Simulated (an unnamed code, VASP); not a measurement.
## Two plane-wave programs on AgO

File INCAR:

```
ALGO = Normal ; EDIFF = 1E-8
ENCUT = 520 ; GGA = PE
ISIF = 2 ; ISMEAR = -1
LASPH = True ; LCHARG = False
LEFG = True ; LREAL = False
LWAVE = False ; NBANDS = 16
NELM = 100 ; PREC = Accurate
SIGMA = 0.02
```

Contents of KPOINTS:

```
k-points
0
Gamma
  9 9 9
```

The input POSCAR:

```
AgO
1.0
    0.0722400000      2.4441200000      2.4441200000
    2.4441200000      0.0722400000      2.4441200000
    2.4441200000      2.4441200000      0.0722400000
Ag O
1 1
Direct
    0.0000000000      0.0000000000      0.0000000000
    0.7500000000      0.7500000000      0.7500000000
```

Input for the unnamed code:

```yaml
crystal:
  lattice:
    - [0.07224, 2.44412, 2.44412]
    - [2.44412, 0.07224, 2.44412]
    - [2.44412, 2.44412, 0.07224]
  atoms:
    - { symbol: Ag, position: [0.0, 0.0, 0.0] }
    - { symbol: O, position: [0.75, 0.75, 0.75] }
kpoints:
  mp_grid: { grid: [9, 9, 9] }
scf:
  occupations: { method: fermi_dirac, width: 0.02 }
hamiltonian:
  xc: pbe
  pseudopotentials: { kind: paw }
output:
  forces: true
  stress: true
  eigenvalues: true
  efg: { contact_densities: true }
```

Change from the starting cell: equal xy, yz and zx shear strains of +3 %, PAW files.

Alike in both runs: task electric field gradients; functional PBE; k mesh 9 × 9 × 9; occupations fermi-dirac, width 0.02 eV; no spin polarisation.

|  | VASP | unnamed code |
| --- | --- | --- |
| version | VASP 6.6.1 | unnamed code |
| potentials or method | VASP PAW PBE potentials, release 64 (Ag, O) | PAW with the unnamed code's default frozen-core files, scalar-relativistic |
| plane-wave cutoff (eV) | 520 | 420 |
| valence electrons in the cell | 17 | 25 |

|  | VASP | unnamed code | unnamed code less VASP |
| --- | --- | --- | --- |
| pressure (GPa) | 18.2 | 18.3 | +0.12 |
| largest component of the traceless stress (GPa) | 2.05 | 2.01 | -0.040 |
| rms of the force components (eV/Å) | 0.238 | 0.234 | -0.0033 |
| Vzz of the field gradient on the site that differs most (V/Å²) | 1.5 | -7.0 | -8.53 |

Atom by atom the forces differ by 0.003 eV/Å (rms over components). The two sets of potentials don't hold the same shells in valence. The unnamed code warned: «gradients_without_spin_orbit».

Caveats: so large a pressure means that the cell lies far from this level's equilibrium, or that cutoff or potentials fall short (VASP); an odd number of electrons without spin polarisation forces a metal; a magnetic or distorted state may lie lower.
